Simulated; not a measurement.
Crystal: MnAu.

```
Au Mn
1.0
     3.20776    0.00000    0.00000
     0.00000    3.20776    0.00000
     0.00000    0.00000    3.20776
Au Mn
1 1
Direct
  0.00000 0.00000 0.00000
  0.50000 0.50000 0.50000
```

The cell comes from a database or a generator and needn't be the stable form of this composition.

Base run:

```yaml
Program: an electronic-structure code
Functional: PBEsol
Potentials_or_basis: all-electron LAPW, scalar-relativistic
Cutoff: 252 eV (chosen from the basis error)
Basis_error_allowed: 0.001 eV/atom
k_mesh: 8 × 8 × 8
Occupations: fermi-dirac, width 0.05 eV
Spin: collinear spin, ferromagnetic start
Starting_moments: "[0.0, 4.0] μB"
```

Its results: pressure -6.0 GPa; net moment 4.06 μB per cell; site moments Au +0.06; Mn +3.94 μB.

**Question.** The run is repeated on the same cell with these changes: functional from PBEsol to LDA. What comes out?

**Answer.** Pressure -11.7 GPa; net moment 3.96 μB per cell; site moments Au +0.07; Mn +3.83 μB.

LDA binds more tightly than PBEsol, so the same cell stands under less pressure.

Wall time of the runs with 2 atoms in the input: PBEsol band structure, 16 s; LDA band structure, 19 s. They ran on 2 threads of AMD EPYC 7R13 (Zen 3). This isn't a like-for-like benchmark. The hosts were shared with other jobs. The program was a development build.
